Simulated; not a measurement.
# In2Pt (Damiaoite) (Fm-3m): settings compared

The runs below take In2Pt (Damiaoite) through relaxation of cell and atoms, with PBE+D4, PBEsol+D3(BJ), PBEsol+D4.

All numbers are computed with an electronic-structure code; they aren't measurements. Logs are shortened: lines on timing, memory, paths and dates and some standing lists are left out, and cuts for length are marked.

### Step 1. The structure

It takes space group Fm-3m (No. 225, cubic). The conventional cell has a = 6.364 Å, b = 6.364 Å, c = 6.364 Å, α = 90.00°, β = 90.00°, γ = 90.00°. Pt (site symmetry m-3m) has 8 In at 2.76 Å as nearest neighbours. In (site symmetry -43m) has 4 Pt at 2.76 Å as nearest neighbours.

### Step 2. Relaxation of cell and atoms, PBE+D4

File input.yaml:

```yaml
crystal:
  lattice:
    - [0.0, 3.182, 3.182]
    - [3.182, 0.0, 3.182]
    - [3.182, 3.182, 0.0]
  atoms:
    - { symbol: Pt, position: [0.0, 0.0, 0.0] }
    - { symbol: In, position: [0.75, 0.75, 0.75] }
    - { symbol: In, position: [0.25, 0.25, 0.25] }
hamiltonian:
  xc: pbe
  pseudopotentials: { kind: paw }
  dispersion: d4
kpoints:
  mp_grid: { grid: [7, 7, 7] }
scf:
  occupations: { method: fermi_dirac, width: 0.05 }
output:
  forces: true
  stress: true
  eigenvalues: true
  write_density: true
  write_potential: true
  elf: true
  volumetric_format: npy
relax:
  f_tol: 0.01
  max_steps: 40
  cell: { stress_tol: 0.05 }
```

Potentials or basis: built-in PAW.

Started as:

```console
$ dft run input.yaml --threads 2 --pin off --max-ram 5632MiB --backend cpu --events-out ev --progress --plain --runs-dir out
```

Standard output:

```text
Warning: RAYON_NUM_THREADS=2 ignored (pool sized by the plan → 2); use --threads N
Engine: dft, aarch64-unknown-linux-gnu
Pseudopotentials: kind: paw
Pseudopotential: Pt, paw, valence charge 18, recommended cutoff 420 eV (normal), Pt.paw
Pseudopotential: In, paw, valence charge 13, recommended cutoff 420 eV (normal), In.paw
Functional definition: PBE
  parameter kappa = 0.804
  parameter beta = 0.06672455060314922
  exchange = pbe_x(kappa = kappa, mu = beta*pi^2/3)
  correlation = pbe_c(beta = beta)
Crystal: 3 atoms, lattice volume = 64.436 Å³
Basis set: ecut = 420 eV, 1243 PW (Γ), exchange–correlation on 64×64×64 points (8 copies of the dense FFT grid, shifted against one another)
Bands: 27, of which v1, the nominal top of the filled ones, is band 22 counted from 1 (21 counted from 0)
Symmetry: 48 space group operations
Space group: Fm-3m (ITA 225), of the structure as read, at distance tolerance 4.0e-5 Å
k-points: 20 of 343
Non-local potential: Pt, projectors of the file, l = 0: 3, l = 1: 2, l = 2: 2, l = 3: 1
Non-local potential: In, projectors of the file, l = 0: 2, l = 1: 2, l = 2: 2, l = 3: 2
PAW form: soft (Blöchl's): semilocal exchange-correlation on the pseudo side does not see the compensation charge
PAW one-centre angular grid: Pt, 590 points (default); XC on 64 Gauss nodes
PAW one-centre angular grid: In, 590 points (default); XC on 64 Gauss nodes
Initial density: superposition of atomic densities (neutral atoms: chi_scale 0, normalization atom), corrected by the library's trained network
Initial wavefunctions: pseudopotential atomic-orbital guess
Functional: x = pbe(κ = 0.804, μ = 0.2195149727645171), c = pbe(β = 0.06672455060314922)
SCF iter   1: F=—  HF=-23721.478607 eV  |F-HF|=—  |Δ(HF+E_count)|=         —  Δρ=1.05e-3  dr2=4.97e-4  ethr=1.77e-3  ⟨swp⟩=6.2  Hψ=2251  notcnv=0
preconditioner: auto → LDOS  [insulator: Δε(μ)=0.161 eV  Ē_g=14.123 eV  σ=0.050 eV  W_gap=0.63  n_scr=14 (ndim 8)  ℏωp=27.8 eV  f_vac=0.035  D(μ)=1.60/eV (n_scr^D=14)  ε∞_Penn≈4.9  β→1.0]
SCF iter   2: F=—  HF=-23721.479235 eV  |F-HF|=—  |Δ(HF+E_count)|=   6.28e-4  Δρ=3.57e-4  dr2=7.06e-5  ethr=1.13e-6  ⟨swp⟩=2.9  Hψ=1235  notcnv=0
SCF iter   3: F=—  HF=-23721.479233 eV  |F-HF|=—  |Δ(HF+E_count)|=   2.04e-6  Δρ=1.51e-4  dr2=1.54e-5  ethr=1.60e-7  ⟨swp⟩=2.0  Hψ=963  notcnv=0
SCF iter   4: F=—  HF=-23721.479230 eV  |F-HF|=—  |Δ(HF+E_count)|=   2.46e-6  Δρ=5.70e-5  dr2=2.22e-6  ethr=3.50e-8  ⟨swp⟩=2.0  Hψ=592  notcnv=0
SCF iter   5: F=—  HF=-23721.479230 eV  |F-HF|=—  |Δ(HF+E_count)|=   1.79e-7  Δρ=1.33e-5  dr2=1.01e-7  ethr=5.04e-9  ⟨swp⟩=2.1  Hψ=703  notcnv=0
SCF iter   6: F=-23721.479230 eV  HF=-23721.479230 eV  |F-HF|=5.60e-10  |Δ(HF+E_count)|=   4.37e-9  Δρ=1.65e-6  dr2=1.82e-9  ethr=2.27e-10  ⟨swp⟩=9.2  Hψ=3380  notcnv=0
SCF 1 converged in 6 iterations: F = -23721.479230 eV  dr2 = 1.82e-9
relax step   1: F+E_penalty+E_count = -23721.47923027 eV  Δ(F+E_penalty+E_count) = +0.000e0 eV  max|allowed force component| = 2.159e-17 eV/Å  Δτ_max = 0.0000 Å  P = +2.046 GPa  Ω = 64.436 Å³  (6 SCF iters, dr2 threshold 1.00e-7 eV, accepted)
Crystal: 3 atoms, lattice volume = 67.541 Å³
Basis set: ecut = 420 eV, 1363 PW (Γ), exchange–correlation on 64×64×64 points (8 copies of the dense FFT grid, shifted against one another)
Initial density: handed on by an earlier stage of this run
Initial wavefunctions: those handed on with the density
iter 1 solved again at ethr=3.11e-5 eV; its pass at ethr=3.10e-3 eV (dr2=1.37e-2 eV) is discarded
SCF iter   1: F=—  HF=-23721.471484 eV  |F-HF|=—  |Δ(HF+E_count)|=         —  Δρ=3.70e-3  dr2=1.44e-2  ethr=3.11e-5  ⟨swp⟩=1.0  Hψ=2763  notcnv=0
preconditioner: auto → LDOS  [insulator: Δε(μ)=0.196 eV  Ē_g=13.847 eV  σ=0.050 eV  W_gap=0.69  n_scr=14 (ndim 8)  ℏωp=27.1 eV  f_vac=0.043  D(μ)=1.44/eV (n_scr^D=14)  ε∞_Penn≈4.8  β→1.0]
SCF iter   2: F=—  HF=-23721.469671 eV  |F-HF|=—  |Δ(HF+E_count)|=   1.81e-3  Δρ=2.26e-3  dr2=3.69e-3  ethr=3.11e-5  ⟨swp⟩=2.0  Hψ=786  notcnv=0
SCF iter   3: F=—  HF=-23721.469092 eV  |F-HF|=—  |Δ(HF+E_count)|=   5.79e-4  Δρ=3.88e-4  dr2=1.31e-4  ethr=8.39e-6  ⟨swp⟩=2.0  Hψ=935  notcnv=0
[... 15 lines left out ...]
SCF iter   8: F=-23721.486273 eV  HF=-23721.486273 eV  |F-HF|=3.64e-12  |Δ(HF+E_count)|=  4.00e-11  Δρ=6.17e-8  dr2=1.97e-12  ethr=1.00e-12  ⟨swp⟩=6.0  Hψ=2417  notcnv=0
SCF 3 converged in 8 iterations: F = -23721.486273 eV  dr2 = 1.97e-12
relax step   3: F+E_penalty+E_count = -23721.48627337 eV  Δ(F+E_penalty+E_count) = -7.043e-3 eV  max|allowed force component| = 1.110e-16 eV/Å  Δτ_max = 0.0000 Å  P = -0.120 GPa  Ω = 65.735 Å³  energy of the carried Pulay correction = -5.832e-4 eV  (8 SCF iters, accepted)
Crystal: 3 atoms, lattice volume = 65.662 Å³
iter 1 solved again at ethr=1.39e-8 eV; its pass at ethr=3.10e-3 eV (dr2=6.12e-6 eV) is discarded
SCF iter   1: F=—  HF=-23721.486336 eV  |F-HF|=—  |Δ(HF+E_count)|=         —  Δρ=8.73e-5  dr2=7.59e-6  ethr=1.39e-8  ⟨swp⟩=2.0  Hψ=2593  notcnv=0
preconditioner: auto → LDOS  [insulator: Δε(μ)=0.182 eV  Ē_g=14.009 eV  σ=0.050 eV  W_gap=0.66  n_scr=14 (ndim 8)  ℏωp=27.5 eV  f_vac=0.036  D(μ)=1.51/eV (n_scr^D=14)  ε∞_Penn≈4.9  β→1.0]
SCF iter   2: F=—  HF=-23721.486335 eV  |F-HF|=—  |Δ(HF+E_count)|=   6.07e-7  Δρ=4.71e-5  dr2=1.38e-6  ethr=1.39e-8  ⟨swp⟩=2.0  Hψ=686  notcnv=0
SCF iter   3: F=—  HF=-23721.486335 eV  |F-HF|=—  |Δ(HF+E_count)|=   2.08e-7  Δρ=9.19e-6  dr2=6.98e-8  ethr=3.15e-9  ⟨swp⟩=2.0  Hψ=950  notcnv=0
SCF iter   4: F=-23721.486335 eV  HF=-23721.486335 eV  |F-HF|=1.96e-10  |Δ(HF+E_count)|=   7.99e-9  Δρ=1.40e-6  dr2=1.68e-9  ethr=8.25e-11  ⟨swp⟩=7.5  Hψ=2888  notcnv=0
SCF 4 converged in 4 iterations: F = -23721.486335 eV  dr2 = 1.68e-9
relax step   4: F+E_penalty+E_count = -23721.48633489 eV  Δ(F+E_penalty+E_count) = -6.153e-5 eV  max|allowed force component| = 1.650e-16 eV/Å  Δτ_max = 0.0000 Å  P = -0.005 GPa  Ω = 65.662 Å³  energy of the carried Pulay correction = -5.505e-4 eV  (4 SCF iters, dr2 threshold 3.63e-8 eV, accepted)
Initial wavefunctions: pseudopotential atomic-orbital guess (no wavefunctions were taken with the density)
iter 1 solved again at ethr=1.07e-8 eV; its pass at ethr=3.10e-3 eV (dr2=4.69e-6 eV) is discarded
SCF iter   1: F=—  HF=-23721.486794 eV  |F-HF|=—  |Δ(HF+E_count)|=         —  Δρ=5.84e-5  dr2=2.26e-7  ethr=1.07e-8  ⟨swp⟩=4.0  Hψ=3928  notcnv=0
SCF iter   2: F=—  HF=-23721.486819 eV  |F-HF|=—  |Δ(HF+E_count)|=   2.48e-5  Δρ=1.43e-5  dr2=8.60e-8  ethr=5.15e-10  ⟨swp⟩=2.0  Hψ=971  notcnv=0
SCF iter   3: F=—  HF=-23721.486819 eV  |F-HF|=—  |Δ(HF+E_count)|=   5.82e-8  Δρ=3.81e-6  dr2=5.36e-9  ethr=1.95e-10  ⟨swp⟩=2.0  Hψ=893  notcnv=0
SCF iter   4: F=—  HF=-23721.486819 eV  |F-HF|=—  |Δ(HF+E_count)|=   1.60e-8  Δρ=5.72e-7  dr2=1.29e-10  ethr=1.22e-11  ⟨swp⟩=2.0  Hψ=765  notcnv=0
SCF iter   5: F=-23721.486819 eV  HF=-23721.486819 eV  |F-HF|=1.09e-11  |Δ(HF+E_count)|=  5.71e-10  Δρ=1.08e-7  dr2=5.82e-12  ethr=1.00e-12  ⟨swp⟩=6.2  Hψ=2433  notcnv=0
SCF 5 converged in 5 iterations: F = -23721.486819 eV  dr2 = 5.82e-12
relax step   5: F+E_penalty+E_count = -23721.48681900 eV  Δ(F+E_penalty+E_count) = -4.841e-4 eV  max|allowed force component| = 1.727e-16 eV/Å  Δτ_max = 0.0000 Å  P = -0.009 GPa  Ω = 65.662 Å³  stress off target by 9.13e-3 GPa  SCF on the basis re-selected at this cell (its energy is not comparable with the rows above)  (5 SCF iters)
basis re-selected at this cell: Δ(F+E_penalty+E_count) = -4.841e-4 eV, ΔP = -0.004 GPa vs the last step (what re-selecting the basis moved, of the pressure what is left beyond the Pulay correction that the steps carried, after the strain that the cell walked since its last selection, with what the two solves' SCF thresholds leave and, on support functions, any second-order correction that the steps lacked; it is no measure of the basis error at this ecutwfc). This SCF's stress stands 9.13e-3 GPa from its target on what of the cell is left free (relax.cell.stress_tol is 5.00e-2 GPa) and its largest allowed force component is 1.73e-16 eV/Å (relax.f_tol is 1.00e-2 eV/Å): within both
SCF converged after 5 iterations
Free energy (F): -23721.486819 eV
Harris-Foulkes:  -23721.486819 eV  (|F-HF|=1.09e-11)
Internal energy: -23721.474304 eV  (E = F + TS)
E sigma→0 (E₀):  -23721.480562 eV
Entropy (-TS):   -0.012515 eV (-4.172 meV/atom)
Fermi energy:    13.298269 eV
--- Per-component energies (eV) ---
  E_band       = -274.358282
  E_kinetic    = 1127.347839
  E_local      = -4369.568887  (includes V_loc(G=0)·N_el)
  E_nonlocal   = 933.778269
  E_hartree    = 1717.777707
  E_xc         = -693.907232
  E_vxc        = -503.603145  (∫ρ·V_xc dr)
  E_paw        = -17765.226169  (= ΣΔE_a)
  E_vpaw       = -897.867936  (= ΣTr[D̂ρ^β])
  E_aug_tail   = 0.000235  (compensation charges beyond the density's cutoff)
  E_ewald      = -4670.282790
  E_disp       = -1.393276  (pairwise vdW)
  E_smearing   = -0.012515  (= −TS)
  E_closure    = 0.000000  (closes the sum)
  Σ components = -23721.486819   (vs F -23721.486819, Δ=0.00e0)
--- Forces (eV/Å), atoms counted from 1 ---
  atom   1  Pt    -0.00000000     0.00000000    -0.00000000
  atom   2  In    -0.00000000    -0.00000000    -0.00000000
  atom   3  In     0.00000000     0.00000000     0.00000000
  max |Σ_I F_I| component: 7.40e-17 eV/Å
--- Stress (GPa, compression-positive) ---
       -0.009129       0.000000       0.000000
        0.000000      -0.009129       0.000000
        0.000000       0.000000      -0.009129
  P = ⅓ Tr σ = -0.0091 GPa (-0.091 kbar)
--- Band table (eV; the first three rows and the last of 20) ---
  k-point 0: bands = ["-84.9897", "-39.2382", "-39.2382", "-39.2382", "-1.4344", "-1.4344", "-1.2552", "-1.2552", "-1.2552", "-0.9470", "-0.9470", "-0.9470", "-0.7251", "-0.7251", "3.4937", "9.1413", "9.1413", "9.1413", "10.4742", "10.4742", "14.2484", "17.6778", "17.6778", "17.6778", "17.9984", "17.9984", "17.9984"]
  k-point 1: bands = ["-84.9897", "-39.2383", "-39.2382", "-39.2382", "-1.4006", "-1.4006", "-1.2551", "-1.2393", "-1.2393", "-0.9609", "-0.9609", "-0.9536", "-0.7630", "-0.7630", "3.7494", "8.8348", "9.2381", "9.2381", "10.4295", "10.4295", "14.0470", "15.5798", "16.6263", "16.6263", "18.4012", "18.5599", "18.5599"]
  k-point 2: bands = ["-84.9897", "-39.2386", "-39.2382", "-39.2382", "-1.3058", "-1.3058", "-1.2360", "-1.1951", "-1.1951", "-1.0009", "-1.0009", "-0.9902", "-0.8662", "-0.8662", "4.4862", "8.1641", "9.4351", "9.4351", "10.3862", "10.3862", "12.0175", "15.5580", "15.5580", "15.7912", "17.5950", "18.3193", "18.3193"]
  k-point 19: bands = ["-84.9897", "-39.2387", "-39.2386", "-39.2383", "-1.2708", "-1.2637", "-1.2497", "-1.1725", "-1.0898", "-1.0791", "-1.0415", "-0.9804", "-0.9449", "-0.8977", "7.2413", "7.5236", "8.7274", "9.3570", "10.1946", "10.3803", "10.8311", "11.0957", "12.5507", "16.9176", "18.7821", "19.4259", "20.5494"]
--- Relaxed structure (4 steps of the walk, 3 accepted, 1 SCFs on fresh bases) ---
  F+E_penalty+E_count = -23721.48681900 eV   max|allowed force component| = 1.727e-16 eV/Å   (the final SCF, on the basis selected at the relaxed cell)
  cell:  # Å, volume = 65.6619 Å³
    - [2.292917414803016e-34, 3.2020471148901675, 3.2020471148901675]
    - [3.2020471148901675, 4.267374077550056e-34, 3.2020471148901675]
    - [3.2020471148901675, 3.2020471148901675, 4.203681927138862e-34]
  atoms:
    - { symbol: Pt, position: [2.3669148071030226e-35, -5.619124053710729e-35, -2.8502803170996446e-35] }
    - { symbol: In, position: [0.7499999999999999, 0.7499999999999999, 0.7499999999999999] }
    - { symbol: In, position: [0.25, 0.25, 0.25] }
```

It took 5.5 s on 2 threads of Arm Neoverse V2, shared host; peak memory 0.36 GiB.

Results:

| Item | Value |
| --- | --- |
| Free energy | -23721.4868 eV |
| Relaxed volume | 21.89 Å³/atom |
| Relaxed cell | a = 4.528 Å, b = 4.528 Å, c = 4.528 Å, α = 60.00°, β = 60.00°, γ = 60.00° |
| Space group after relaxing (to 0.05 Å) | Fm-3m (No. 225) |
| Energy gained by relaxing | 2.5 meV/atom |
| Ionic steps | 4 |
| Pressure after relaxing | 0.0 GPa |
| Band gap on the k mesh | none (metal or under the smearing width) |

Step by step:
```
step  energy change (eV)  largest force (eV/Å)  volume (Å³)
   1              0.0000                0.0000        64.44
   2             -0.0070                0.0000        65.74
   3             -0.0071                0.0000        65.66
   4             -0.0076                0.0000        65.66
```

Final structure:
```
Pt In
1.0
     0.00000    3.20205    3.20205
     3.20205    0.00000    3.20205
     3.20205    3.20205    0.00000
Pt In
1 2
Direct
  0.00000 0.00000 0.00000
  0.75000 0.75000 0.75000
  0.25000 0.25000 0.25000
```

Levels at points of the mesh, in eV from the Fermi level:
| k point | band 20 | band 21 | band 22 | band 23 | band 24 | band 25 |
| --- | --- | --- | --- | --- | --- | --- |
| (0.00, 0.00, 0.00) | -2.82 | 0.95 | 4.38 | 4.38 | 4.38 | 4.70 |

Caveat: the plane-wave basis is chosen anew once the cell has moved, so the energies of steps on either side of that aren't comparable; pairwise dispersion overbinds metals, which lowers pressure and volume. Zero-point motion and thermal expansion aren't in these numbers.

### Step 3. Relaxation of cell and atoms, PBEsol+D3(BJ)

input.yaml: that of step 2 with these lines changed.

```diff
@@ -10,5 +10,5 @@
 hamiltonian:
-  xc: pbe
+  xc: pbesol
   pseudopotentials: { kind: paw }
-  dispersion: d4
+  dispersion: d3bj
 kpoints:
```

Potentials or basis: built-in PAW.

Started as:

```console
$ dft run input.yaml --threads 2 --pin off --max-ram 5632MiB --backend cpu --events-out ev --progress --plain --runs-dir out
```

Standard output:

```text
Warning: RAYON_NUM_THREADS=2 ignored (pool sized by the plan → 2); use --threads N
[... 4 set-up lines as earlier in the session ...]
Functional definition: PBEsol
  exchange = pbesol_x
[... 112 lines left out ...]
  k-point 1: bands = ["-84.4902", "-38.7062", "-38.7061", "-38.7061", "-0.7560", "-0.7560", "-0.5913", "-0.5715", "-0.5715", "-0.2516", "-0.2516", "-0.2422", "-0.0225", "-0.0225", "4.0278", "9.2548", "9.6701", "9.6701", "10.9558", "10.9558", "14.8670", "16.3773", "17.3932", "17.3932", "19.2328", "19.3772", "19.3772"]
  k-point 2: bands = ["-84.4902", "-38.7065", "-38.7061", "-38.7061", "-0.6473", "-0.6473", "-0.5723", "-0.5213", "-0.5213", "-0.2978", "-0.2978", "-0.2840", "-0.1419", "-0.1419", "4.7965", "8.5762", "9.8839", "9.8839", "10.9042", "10.9042", "12.6548", "16.2697", "16.2697", "16.6542", "18.3868", "19.1321", "19.1321"]
  k-point 19: bands = ["-84.4902", "-38.7067", "-38.7065", "-38.7061", "-0.6062", "-0.6016", "-0.5880", "-0.4968", "-0.3990", "-0.3881", "-0.3474", "-0.2716", "-0.2359", "-0.1796", "7.6732", "7.9871", "9.1481", "9.7948", "10.7038", "10.8911", "11.3818", "11.6560", "13.1350", "17.7519", "19.6804", "20.2515", "21.3167"]
--- Relaxed structure (4 steps of the walk, 3 accepted, 1 SCFs on fresh bases) ---
  F+E_penalty+E_count = -23437.49186845 eV   max|allowed force component| = 1.634e-16 eV/Å   (the final SCF, on the basis selected at the relaxed cell)
  cell:  # Å, volume = 62.7037 Å³
    - [6.2418307402970984e-34, 3.1532202292709504, 3.1532202292709504]
    - [3.1532202292709504, 1.1337202773192687e-33, 3.1532202292709504]
    - [3.1532202292709504, 3.1532202292709504, 5.09537203289559e-34]
  atoms:
    - { symbol: Pt, position: [1.0035088305364652e-34, -1.0161183655798554e-34, -1.0476422031883306e-34] }
    - { symbol: In, position: [0.7500000000000001, 0.7500000000000001, 0.7500000000000001] }
    - { symbol: In, position: [0.25, 0.25, 0.25] }
```

rho_z.tsv:

```text
# z_ang	rho[e/angstrom^3]
# format = dft-planar-average/11
# lattice	0.000000000	3.153220229	3.153220229
# lattice	3.153220229	0.000000000	3.153220229
# lattice	3.153220229	3.153220229	0.000000000
# sites	3
# site	78	-0.000000000	-0.000000000	-0.000000000
# site	49	4.729830344	4.729830344	4.729830344
# site	49	1.576610115	1.576610115	1.576610115
0.000000	1.088932e0
0.148644	1.071682e0
0.297288	1.025374e0
0.445933	9.652554e-1
0.594577	9.118462e-1
0.743221	8.799427e-1
[... 22 lines left out ...]
4.162038	1.025374e0
4.310683	1.071682e0
```

Run time: 5.4 s. Hardware: 2 threads of Arm Neoverse V2, shared host; peak memory 0.37 GiB.

Results:

- Free energy: -23437.4919 eV
- Relaxed volume: 20.90 Å³/atom
- Relaxed cell: a = 4.459 Å, b = 4.459 Å, c = 4.459 Å, α = 60.00°, β = 60.00°, γ = 60.00°
- Space group after relaxing (to 0.05 Å): Fm-3m (No. 225)
- Energy gained by relaxing: 5.6 meV/atom
- Ionic steps: 4
- Pressure after relaxing: 0.0 GPa
- Band gap on the k mesh: none (metal or under the smearing width)

Step by step:
| step | energy change (eV) | largest force (eV/Å) | volume (Å³) |
| --- | --- | --- | --- |
| 1 | 0.0000 | 0.0000 | 64.44 |
| 2 | -0.0173 | 0.0000 | 62.87 |
| 3 | -0.0175 | 0.0000 | 62.70 |
| 4 | -0.0167 | 0.0000 | 62.70 |

Final structure:
```
Pt In
1.0
     0.00000    3.15322    3.15322
     3.15322    0.00000    3.15322
     3.15322    3.15322    0.00000
Pt In
1 2
Direct
  0.00000 0.00000 0.00000
  0.75000 0.75000 0.75000
  0.25000 0.25000 0.25000
```

Caveat: the plane-wave basis is chosen anew once the cell has moved, so the energies of steps on either side of that aren't comparable; pairwise dispersion overbinds metals, which lowers pressure and volume; the PAW data sets come from PBE, with cores solved anew for the run's functional, which leaves a small shift of forces and pressure. The run has no spin-orbit coupling, so splittings on Pt are missing.

### Step 4. Relaxation of cell and atoms, PBEsol+D4

input.yaml: that of step 3 with these lines changed.

```diff
@@ -12,3 +12,3 @@
   pseudopotentials: { kind: paw }
-  dispersion: d3bj
+  dispersion: d4
 kpoints:
```

Started as:

```console
$ dft run input.yaml --threads 2 --pin off --max-ram 5632MiB --backend cpu --events-out ev --progress --plain --runs-dir out
```

Run time: 5.5 s. Hardware: 2 threads of Arm Neoverse V2, shared host; peak memory 0.36 GiB.

It converged, with:

| Quantity | Value |
| --- | --- |
| Free energy | -23436.9080 eV |
| Relaxed volume | 21.20 Å³/atom |
| Relaxed cell | a = 4.480 Å, b = 4.480 Å, c = 4.480 Å, α = 60.00°, β = 60.00°, γ = 60.00° |
| Space group after relaxing (to 0.05 Å) | Fm-3m (No. 225) |
| Energy gained by relaxing | 1.3 meV/atom |
| Ionic steps | 4 |
| Pressure after relaxing | 0.0 GPa |
| Band gap on the k mesh | none (metal or under the smearing width) |

Step by step:
```csv
step,energy change (eV),largest force (eV/Å),volume (Å³)
1,0.0000,0.0000,64.44
2,-0.0042,0.0000,63.63
3,-0.0042,0.0000,63.59
4,-0.0039,0.0000,63.59
```

Final structure:
```
CELL_PARAMETERS angstrom
0.00000 3.16806 3.16806
3.16806 0.00000 3.16806
3.16806 3.16806 0.00000
ATOMIC_POSITIONS crystal
Pt 0.00000 0.00000 0.00000
In 0.75000 0.75000 0.75000
In 0.25000 0.25000 0.25000
```

Levels at points of the mesh, in eV from the Fermi level:
| k point | band 19 | band 20 | band 21 | band 22 | band 23 | band 24 | band 25 | band 26 |
| --- | --- | --- | --- | --- | --- | --- | --- | --- |
| (0.00, 0.00, 0.00) | -2.88 | -2.88 | 1.13 | 4.52 | 4.52 | 4.52 | 4.82 | 4.82 |

Caveat: the plane-wave basis is chosen anew once the cell has moved, so the energies of steps on either side of that aren't comparable; pairwise dispersion overbinds metals, which lowers pressure and volume; the PAW data sets come from PBE, with cores solved anew for the run's functional, which leaves a small shift of forces and pressure. The run has no spin-orbit coupling, so splittings on Pt are missing.

### Step 5. Overview

```tsv
level	gap on the mesh (eV)	pressure (GPa)	relaxed volume (Å³/atom)
PBE+D4	none	0.0	21.89
PBEsol+D3(BJ)	none	0.0	20.90
PBEsol+D4	none	0.0	21.20
```

Alike in all rows: task relaxation of cell and atoms; potentials or basis built-in PAW; no spin polarisation; cell relaxed; k mesh 7 × 7 × 7; cutoff (eV) 420; smearing fermi-dirac 0.05 eV.

Caveats: the plane-wave basis is chosen anew once the cell has moved, so the energies of steps on either side of that aren't comparable; pairwise dispersion overbinds metals, which lowers pressure and volume; the PAW data sets come from PBE, with cores solved anew for the run's functional, which leaves a small shift of forces and pressure (some runs).

Total energies depend on the potentials used, so only differences within one code and one set of settings carry meaning.
